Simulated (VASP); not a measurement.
# MgCdTe2 (P-4m2) in VASP: a series of runs, part 2 of 2

VASP 6.6.1. The steps go on from the part before.

### 4 Single point, PBE

This run uses another cell than the first one, of 34.54 Å³/atom, 0.977 times its volume.

INCAR reads:

```
ALGO = Normal
EDIFF = 1E-7
ENCUT = 520
GGA = PE
ISIF = 2
ISMEAR = 0
LASPH = True
LCHARG = False
LREAL = False
LWAVE = False
NBANDS = 21
NELM = 100
PREC = Accurate
SIGMA = 0.1
```

KPOINTS reads:

```
k-points
0
Gamma
  4 4 4
```

POSCAR reads:

```
MgCdTe2
1.0
    4.6136162000      0.0000000000      0.0000000000
    0.0000000000      4.6136162000      0.0000000000
    0.0000000000      0.0000000000      6.4904664300
Mg Cd Te
1 1 2
Direct
    0.5000000000      0.5000000000      0.5000000000
    0.0000000000      0.0000000000      0.0000000000
    0.0000000000      0.5000000000      0.2554496500
    0.5000000000      0.0000000000      0.7445503500
```

Potentials or basis: VASP PAW PBE potentials, release 64 (Mg, Cd, Te).

Run with:

```sh
$ cat potpaw_PBE.64/Mg/POTCAR potpaw_PBE.64/Cd/POTCAR potpaw_PBE.64/Te/POTCAR > POTCAR
$ mpirun -np 1 vasp_std > vasp.out
```

OUTCAR:

```text
EDIFF = 1E-7
   ENCUT = 520
   GGA = PE
   ISIF = 2
   ISMEAR = 0
   LASPH = True
   LREAL = False
   NELM = 100
   PREC = Accurate

 ion  position               nearest neighbor table
   1  0.500  0.500  0.500-   3 2.80   4 2.80   4 2.80   3 2.80
   2  0.000  0.000  0.000-   3 2.84   4 2.84   3 2.84   4 2.84
   3  0.000  0.500  0.255-   1 2.80   1 2.80   2 2.84   2 2.84
   4  0.500  0.000  0.745-   1 2.80   1 2.80   2 2.84   2 2.84

  LATTYP: Found a simple tetragonal cell.
 ALAT       =     4.6136162000
 C/A-ratio  =     1.4068067539

  Lattice vectors:

 A1 = (   4.6136162000,   0.0000000000,   0.0000000000)
 A2 = (   0.0000000000,   4.6136162000,   0.0000000000)
 A3 = (   0.0000000000,   0.0000000000,   6.4904664300)

Analysis of symmetry for initial positions (statically):
=====================================================================
 Subroutine PRICEL returns:
 Original cell was already a primitive cell.

 Routine SETGRP: Setting up the symmetry group for a
 simple tetragonal supercell.

 Subroutine GETGRP returns: Found  8 space group operations
 (whereof  8 operations were pure point group operations)
 out of a pool of 16 trial point group operations.

The static configuration has the point symmetry D_2d.

Analysis of symmetry for dynamics (positions and initial velocities):
=====================================================================
 Subroutine PRICEL returns:
 Original cell was already a primitive cell.

 Routine SETGRP: Setting up the symmetry group for a
 simple tetragonal supercell.

 Subroutine GETGRP returns: Found  8 space group operations
 (whereof  8 operations were pure point group operations)
 out of a pool of 16 trial point group operations.

The dynamic configuration has the point symmetry D_2d.

 Subroutine INISYM returns: Found  8 space group operations
 (whereof  8 operations are pure point group operations),
 and found     1 'primitive' translations

----------------------------------------------------------------------------------------

                                     Primitive cell

  volume of cell :     138.1525

  direct lattice vectors                    reciprocal lattice vectors
     4.613616200  0.000000000  0.000000000     0.216749716  0.000000000  0.000000000
     0.000000000  4.613616200  0.000000000     0.000000000  0.216749716  0.000000000
     0.000000000  0.000000000  6.490466430     0.000000000  0.000000000  0.154072132

  length of vectors
     4.613616200  4.613616200  6.490466430     0.216749716  0.216749716  0.154072132

  position of ions in fractional coordinates (direct lattice)
     0.500000000  0.500000000  0.500000000
     0.000000000  0.000000000  0.000000000
     0.000000000  0.500000000  0.255449650
     0.500000000  0.000000000  0.744550350

  ion indices of the primitive-cell ions
   primitive index   ion index
                 1           1
                 2           2
                 3           3
                 4           4

----------------------------------------------------------------------------------------

 KPOINTS: k-points

Automatic generation of k-mesh.
 Grid dimensions read from file:
 generate k-points for:    4    4    4

 Generating k-lattice:

  Cartesian coordinates                     Fractional coordinates (reciprocal lattice)
     0.054187429  0.000000000  0.000000000     0.250000000  0.000000000  0.000000000
     0.000000000  0.054187429  0.000000000     0.000000000  0.250000000  0.000000000
     0.000000000  0.000000000  0.038518033     0.000000000  0.000000000  0.250000000

  Length of vectors
     0.054187429  0.054187429  0.038518033

  Shift w.r.t. Gamma in fractional coordinates (k-lattice)
     0.000000000  0.000000000  0.000000000

 Subroutine IBZKPT returns following result:
 ===========================================

 Found     18 irreducible k-points:

 Following reciprocal coordinates:
            Coordinates               Weight
  0.000000  0.000000  0.000000      1.000000
  0.250000  0.000000  0.000000      4.000000
  0.500000  0.000000  0.000000      2.000000
  0.250000  0.250000  0.000000      4.000000
  0.500000  0.250000  0.000000      4.000000
  0.500000  0.500000  0.000000      1.000000
[... 10 lines left out ...]
  0.500000  0.250000  0.500000      4.000000
  0.500000  0.500000  0.500000      1.000000
   k-points           NKPTS =     18   k-points in BZ     NKDIM =     18   number of bands    NBANDS=     21
   number of dos      NEDOS =    301   number of ions     NIONS =      4
   total plane-waves  NPLWV =  62208
   dimension x,y,z NGX =    36 NGY =   36 NGZ =   48
   dimension x,y,z NGXF=    72 NGYF=   72 NGZF=   96
   ions per type =               1   1   2
   NGX,Y,Z   is equivalent  to a cutoff of  12.97, 12.97, 12.29 a.u.
   NGXF,Y,Z  is equivalent  to a cutoff of  25.94, 25.94, 24.59 a.u.
 SYSTEM =  unknown system
   PREC   = accura    normal or accurate (medium, high low for compatibility)
   ISTART =      0    job   : 0-new  1-cont  2-samecut
   ICHARG =      2    charge: 1-file 2-atom 10-const
   ISPIN  =      1    spin polarized calculation?
   LNONCOLLINEAR =      F non collinear calculations
   LSORBIT =      F    spin-orbit coupling
   LASPH  =      T    aspherical Exc in radial PAW
   ENCUT  =  520.0 eV  38.22 Ry    6.18 a.u.   8.58  8.58 12.07*2*pi/ulx,y,z
   NELM   =    100;   NELMIN=  2; NELMDL= -5     # of ELM steps
   EDIFF  = 0.1E-06   stopping-criterion for ELM
   LREAL  =      F    real-space projection
   EDIFFG = 0.1E-05   stopping-criterion for IOM
   NSW    =      0    number of steps for IOM
   IBRION =     -1    ionic relax: 0-MD 1-quasi-New 2-CG
   NFREE  =      0    steps in history (QN), initial steepest desc. (CG)
   ISIF   =      2    stress and relaxation
   ISYM   =      2    0-nonsym 1-usesym 2-fastsym
   POTIM  = 0.5000    time-step for ionic-motion
   TEBEG  =    0.0;   TEEND  =   0.0 temperature during run
   PSTRESS=    0.0 pullay stress
   NELECT =      26.0000    total number of electrons
   NUPDOWN=      -1.0000    fix difference up-down
   EMIN   =  10.00;   EMAX   =-10.00  energy-range for DOS
   EFERMI =   0.00;   METHOD = LEGACY
   ISMEAR =     0;   SIGMA  =   0.10  broadening in eV -4-tet -1-fermi 0-gaus
   EFERMI_NEDOS =   21; number of points for ismear=-14 and -15
   IALGO  =     38    algorithm
   IMIX   =      4    mixing-type and parameters
     AMIX     =   0.40;   BMIX     =  1.00
     AMIX_MAG =   1.60;   BMIX_MAG =  1.00
  volume/ion in A,a.u.               =      34.54       233.07
  Fermi-wavevector in a.u.,A,eV,Ry     =   0.938166  1.772877 11.975241  0.880155
  Thomas-Fermi vector in A             =   2.065350
   LORBIT       =      0    0 simple, 1 ext, 2 COOP (PROOUT), +10 PAW based schemes
   GGA     = PE    functional components
   LHFCALC =     F    Hartree Fock is set to
   AEXX    =    0.0000 exact exchange contribution
   IVDW    =     0    specifies the selected vdW correction
   LEPSILON=     F    determine dielectric tensor
   LRPA    =     F    only Hartree local field effects (RPA)
 non-spin polarized calculation
 Gauss-broadening in eV      SIGMA  =   0.10
  energy-cutoff  :      520.00
  volume of cell :      138.15
 maximum number of plane-waves:      3744
 NGX is ok and might be reduce to    36
   NGX = 17   NGY = 17   NGZ = 25

 number of electron      25.9999988 magnetization

 Free energy of the ion-electron system (eV)
  ---------------------------------------------------
  ext. energy  EPLUGINS =         0.00000000
  ---------------------------------------------------
  free energy    TOTEN  =       -11.16901254 eV

  energy without entropy =      -11.16901254  energy(sigma->0) =      -11.16901254

 E-fermi :   2.4281     XC(G=0):  -8.1352

 val. band max:        1.9553656855   @ k =   0.0000   0.0000   0.0000
 cond. band min:       3.4040535906   @ k =   0.0000   0.0000   0.0000
 fundamental gap:      1.4486879051
 Fermi energy:         2.4280612958

 k-point     1 :       0.0000    0.0000    0.0000
  band No.  band energies     occupation
      1      -8.6249      2.00000
      2      -8.0178      2.00000
      3      -5.8952      2.00000
      4      -5.8952      2.00000
      5      -5.7798      2.00000
      6      -5.7158      2.00000
[... 406 lines left out ...]
      5      -5.7355      2.00000
      6      -5.5036      2.00000
[... 13 lines left out ...]
     20       8.0943      0.00000
     21       8.5184      0.00000

------------------------ aborting loop because EDIFF is reached ----------------------------------------

  FORCE on cell =-STRESS in cart. coord.  units (eV):
  Direction    XX          YY          ZZ          XY          YZ          ZX
  --------------------------------------------------------------------------------------
  -------------------------------------------------------------------------------------
  Total        0.8574846      0.8574846      0.7105618      0.0000000      0.0000000      0.0000000
  in kB        9.9443887      9.9443887      8.2405006      0.0000000      0.0000000      0.0000000
  external PRESSURE =       9.3764260 kB  Pullay stress =       0.0000000 kB

 VOLUME and BASIS-vectors are now :
 -----------------------------------------------------------------------------
  energy-cutoff  :      520.00
  volume of cell :      138.15
      direct lattice vectors                 reciprocal lattice vectors
     4.613616200  0.000000000  0.000000000     0.216749716  0.000000000  0.000000000
     0.000000000  4.613616200  0.000000000     0.000000000  0.216749716  0.000000000
     0.000000000  0.000000000  6.490466430     0.000000000  0.000000000  0.154072132

 POSITION                                       TOTAL-FORCE (eV/Angst)
 -----------------------------------------------------------------------------------
      2.30681      2.30681      3.24523        -0.000000      0.000000      0.000000
      0.00000      0.00000      0.00000         0.000000      0.000000      0.000000
      0.00000      2.30681      1.65799        -0.000000      0.000000      0.067481
      2.30681      0.00000      4.83248        -0.000000      0.000000     -0.067481
 -----------------------------------------------------------------------------------
    total drift:                                0.000000     -0.000000     -0.000000

  FREE ENERGIE OF THE ION-ELECTRON SYSTEM (eV)
  ---------------------------------------------------
  free  energy   TOTEN  =       -11.1690125366 eV

  energy  without entropy=      -11.1690125366  energy(sigma->0) =      -11.16901254
```

OSZICAR:

```text
N       E                     dE             d eps       ncg     rms          rms(c)
DAV:   1     0.135242799846E+03    0.13524E+03   -0.10673E+04   756   0.102E+03
DAV:   2    -0.316838266622E+01   -0.13841E+03   -0.13317E+03   851   0.220E+02
DAV:   3    -0.115012376164E+02   -0.83329E+01   -0.82937E+01   899   0.537E+01
DAV:   4    -0.116313370226E+02   -0.13010E+00   -0.13008E+00   995   0.636E+00
DAV:   5    -0.116325186442E+02   -0.11816E-02   -0.11816E-02   903   0.628E-01    0.571E+00
DAV:   6    -0.112009175964E+02    0.43160E+00   -0.77113E-01   811   0.769E+00    0.459E+00
DAV:   7    -0.111626952693E+02    0.38222E-01   -0.32859E-01   869   0.282E+00    0.200E+00
DAV:   8    -0.111674618612E+02   -0.47666E-02   -0.23730E-02   801   0.149E+00    0.700E-01
DAV:   9    -0.111687850594E+02   -0.13232E-02   -0.33110E-03   851   0.544E-01    0.147E-01
DAV:  10    -0.111689524449E+02   -0.16739E-03   -0.12089E-03   801   0.333E-01    0.685E-02
DAV:  11    -0.111689874858E+02   -0.35041E-04   -0.14290E-04   856   0.838E-02    0.147E-02
DAV:  12    -0.111690073727E+02   -0.19887E-04   -0.38249E-05   864   0.363E-02    0.869E-03
DAV:  13    -0.111690121324E+02   -0.47597E-05   -0.16255E-05   791   0.271E-02    0.283E-03
DAV:  14    -0.111690125244E+02   -0.39197E-06   -0.80127E-07   881   0.500E-03    0.242E-03
DAV:  15    -0.111690125366E+02   -0.12245E-07   -0.22163E-07   742   0.198E-03
   1 F= -.11169013E+02 E0= -.11169013E+02  d E =-.350865E-12
```

It took 53 s on 1 thread of Intel Xeon Platinum 8559C (Emerald Rapids), shared host; peak memory 0.26 GiB.

Results:

```
Free energy            : -11.1690 eV
Pressure               : 0.9 GPa
Largest force          : 0.067 eV/Å
Band gap on the k mesh : 1.45 eV, direct
```

Forces in eV/Å, atoms in the order of the input:
```
Mg   0.000  0.000  0.000
Cd   0.000  0.000  0.000
Te   0.000  0.000  0.067
Te   0.000  0.000 -0.067
```

Stress tensor (GPa, compression positive):
```
0.99 0.00 0.00
0.00 0.99 0.00
0.00 0.00 0.82
```

Caveat: spin-orbit coupling is left out, which moves the levels of the heavy elements.

### 5 Summary

```csv
task,cell,k mesh,cutoff (eV),smearing,gap on the mesh (eV),pressure (GPa),largest force (eV/Å)
single point,"P-4m2, 35.34 Å³/atom",6 × 6 × 4,520,gaussian 0.02 eV,1.37,0.0,0.02
relaxation of cell and atoms,relaxed,6 × 6 × 4,600,gaussian 0.02 eV,1.37,0.0,-
single point,"P-4m2, 34.54 Å³/atom",4 × 4 × 4,520,gaussian 0.1 eV,1.45,0.9,0.07
```

Alike in all rows: level PBE; potentials or basis VASP PAW PBE potentials, release 64 (Mg, Cd, Te); no spin polarisation.

Caveats: spin-orbit coupling is left out, which moves the levels of the heavy elements.

Absolute energies hang on the potentials; compare differences alone.
